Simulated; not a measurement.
# HfGe$_{2}$: computed DOS

```cif
data_structure
_symmetry_space_group_name_H-M 'Cmcm'
_symmetry_Int_Tables_number 63
_cell_length_a 3.8154
_cell_length_b 15.0040
_cell_length_c 3.7798
_cell_angle_alpha 90.000
_cell_angle_beta 90.000
_cell_angle_gamma 90.000
_cell_volume 216.38
loop_
_atom_site_label
_atom_site_type_symbol
_atom_site_symmetry_multiplicity
_atom_site_Wyckoff_symbol
_atom_site_fract_x
_atom_site_fract_y
_atom_site_fract_z
_atom_site_occupancy
Hf1 Hf 4 c 0.00000 0.10600 0.25000 1
Ge1 Ge 4 c 0.50000 0.25000 0.25000 1
Ge2 Ge 4 c 0.00000 0.44100 0.25000 1
```

The runs use the primitive cell with vectors (1.908, -7.502, 0.000), (1.908, 7.502, 0.000), (0.000, 0.000, 3.780) Å, to which the k mesh refers.

Symmetry: Cmcm, No. 63, orthorhombic system. Conventional cell: a = 3.815 Å, b = 15.004 Å, c = 3.780 Å, α = 90.00°, β = 90.00°, γ = 90.00°. Hf (site symmetry m2m) is surrounded by 10 Ge at 2.78 to 3.13 Å. Ge (site symmetry m2m) is surrounded by 4 Ge at 2.69 Å and 4 Hf at 2.87 to 2.88 Å. Ge (site symmetry m2m) is surrounded by 2 Ge at 2.59 Å and 4 Hf at 2.78 Å.

The cell is COD entry 2310673, as deposited and not checked against the literature; nothing was relaxed.

Spin–orbit coupling is left out, though it moves levels of the heavy atoms by tenths of an eV or more.

The calculation used DFT, PBE, all-electron LAPW, scalar-relativistic.

Sampling and basis: a Γ-centred 8×8×7 k mesh, Fermi–Dirac smearing of 0.08 eV, basis error target 0.5 meV/atom, no spin polarisation.

States per eV and cell, averaged over 0.4 eV, from -5.8 to 3.6 eV, with energies (bin centres) from the Fermi level; empty bins are left out. The partial columns, the largest 4 alone, are projections on Löwdin-orthogonalised atomic shells (those that the program's projection atoms carry: the occupied ones and, for some elements, an empty d or f shell; other empty shells have no column), summed over atoms of an element. Weights on diffuse s and p shells depend on that basis and aren't pure angular character.

| E (eV) | total | Hf 5d | Ge 4p | Ge 4s | Hf 6s |
| --- | --- | --- | --- | --- | --- |
| -5.7 | 1.65 | 0.26 | 0.97 | 0.24 | 0.15 |
| -5.3 | 2.27 | 0.37 | 1.45 | 0.20 | 0.20 |
| -4.9 | 1.69 | 0.30 | 1.07 | 0.18 | 0.10 |
| -4.5 | 1.92 | 0.38 | 1.21 | 0.19 | 0.11 |
| -4.1 | 2.64 | 0.54 | 1.70 | 0.19 | 0.15 |
| -3.7 | 2.68 | 0.59 | 1.75 | 0.18 | 0.10 |
| -3.3 | 3.75 | 0.98 | 2.45 | 0.18 | 0.06 |
| -2.9 | 4.47 | 1.39 | 2.77 | 0.17 | 0.05 |
| -2.5 | 4.34 | 1.72 | 2.36 | 0.14 | 0.04 |
| -2.1 | 4.74 | 2.08 | 2.43 | 0.12 | 0.02 |
| -1.7 | 3.56 | 1.77 | 1.58 | 0.14 | 0.02 |
| -1.3 | 2.56 | 1.32 | 1.06 | 0.11 | 0.01 |
| -0.9 | 1.88 | 1.00 | 0.75 | 0.09 | 0.01 |
| -0.5 | 1.20 | 0.63 | 0.47 | 0.07 | 0.01 |
| -0.1 | 1.01 | 0.50 | 0.34 | 0.12 | 0.01 |
| 0.3 | 2.69 | 1.28 | 1.03 | 0.24 | 0.06 |
| 0.7 | 2.32 | 1.19 | 0.77 | 0.21 | 0.06 |
| 1.1 | 3.42 | 1.89 | 0.89 | 0.33 | 0.16 |
| 1.5 | 4.36 | 2.31 | 1.00 | 0.53 | 0.29 |
| 1.9 | 3.85 | 1.99 | 0.91 | 0.48 | 0.24 |
| 2.3 | 5.13 | 2.89 | 1.11 | 0.52 | 0.31 |
| 2.7 | 5.40 | 3.06 | 1.17 | 0.46 | 0.40 |
| 3.1 | 5.77 | 3.45 | 1.12 | 0.57 | 0.31 |
| 3.5 | 4.60 | 2.37 | 1.08 | 0.48 | 0.33 |

Which of the resolved shells contributes most within 0.3 eV of the Fermi level?

Hf 5d, with 49 % of all states there; Ge 4p follows with 36 %.

Where is the centre of the filled Hf 5d states between -14 eV and the top of the filled states?

-3.43 eV from the Fermi level.

Timing: the run behind this (6 atoms in its input) took 77 s on 2 threads (processor not recorded). The program was a development build.
